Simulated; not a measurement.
Runs of the program on TiSe. The structure is hexagonal, space group P6_3/mmc (No. 194). The conventional cell has a = 3.559 Å, b = 3.559 Å, c = 6.220 Å, α = 90.00°, β = 90.00°, γ = 120.00°. Se (site symmetry -6m2) has 6 Ti at 2.58 Å as nearest neighbours. Around Ti (site symmetry -3m) lie 6 Se at 2.58 Å.

```csv
task,level,potentials or basis,k mesh,cutoff (eV),smearing,basis error allowed,mesh quality,gap on the mesh (eV),pressure (GPa),V0 of scaled cells (Å³/atom),B0 (GPa)
single point,PBEsol,"all-electron LAPW, scalar-relativistic",5 × 5 × 3,246,fermi-dirac 0.03 eV,0.002 eV/atom,coarse,none,-0.8,-,-
band structure,PBEsol,"all-electron LAPW, non-relativistic",9 × 9 × 5,246,fermi-dirac 0.05 eV,0.002 eV/atom,not flagged,-,(a),-,-
band structure,PBEsol,all-electron PAW datasets made for the crystal,9 × 9 × 5,260,fermi-dirac 0.05 eV,-,not flagged,-,-0.7,-,-
equation of state,r2SCAN,"all-electron LAPW, scalar-relativistic",9 × 9 × 5,-,fermi-dirac 0.05 eV,0.002 eV/atom,not flagged,-,-,17.58,117
equation of state,LDA,"all-electron LAPW, scalar-relativistic",9 × 9 × 5,-,fermi-dirac 0.05 eV,0.002 eV/atom,not flagged,-,-,16.52,133
phonons,PBEsol,"all-electron LAPW, scalar-relativistic",9 × 9 × 5,263,fermi-dirac 0.05 eV,0.002 eV/atom,not flagged,none,-,-,-
density of states,PBEsol,all-electron PAW datasets made for the crystal,9 × 9 × 5,260,fermi-dirac 0.05 eV,-,not flagged,none,-0.7,-,-
band structure,PBEsol,"all-electron LAPW, scalar-relativistic",9 × 9 × 5,246,fermi-dirac 0.05 eV,0.002 eV/atom,not flagged,-,-0.7,-,-
band structure,PBEsol,"all-electron LAPW, inner shells corrected to Dirac's equation",9 × 9 × 5,246,fermi-dirac 0.05 eV,0.002 eV/atom,not flagged,-,(b),-,-
```

Alike in all rows: no spin polarisation; cell as given.

Problem. Estimate the missing entries.

Solution. (a) 0.0; (b) -0.6.

Caveats: some runs use coarse meshes; the cell was scaled at fixed shape and fractional positions, which overstates the stiffness of a crystal with free parameters, most of all of layers and chains (some runs); the k mesh is thin for a metal, which can move the energy by tens of meV per atom (some runs); relativity is left out, which matters for the heavier elements (some runs); a metal's response needs a denser mesh (some runs); the program warned that the printed levels may be off, so bands, gaps and densities of states are rough (some runs); the density of states is complete only up to the lowest level of the last band computed (some runs).

A k mesh can miss the band edges, and the runs leave out spin-orbit coupling on Se.

A gap of «none» marks a metal or a gap under the smearing width.

The runs don't all hold the same shells in valence.

Cost: 9 timed runs behind this took 3.6 s to 2.9 min of wall time each (median 18 s), on 2 threads of Arm Neoverse V2. Of these: PBEsol single point (4 atoms), 3.6 s; PBEsol band structure (4 runs, 4 atoms), 18 to 20 s each; LDA equation of state (4 atoms), 85 s; r2SCAN equation of state (4 atoms), 1.7 min; PBEsol phonon run, 2.9 min. Launch command of the longest: `dft run input.yaml --threads 2 --pin off --max-ram 8192MiB --backend cpu --events-out ev --progress --plain --runs-dir out`. The times give a sense of scale, and aren't a controlled comparison. The hosts were shared, so the times are rough. The program was a development build.
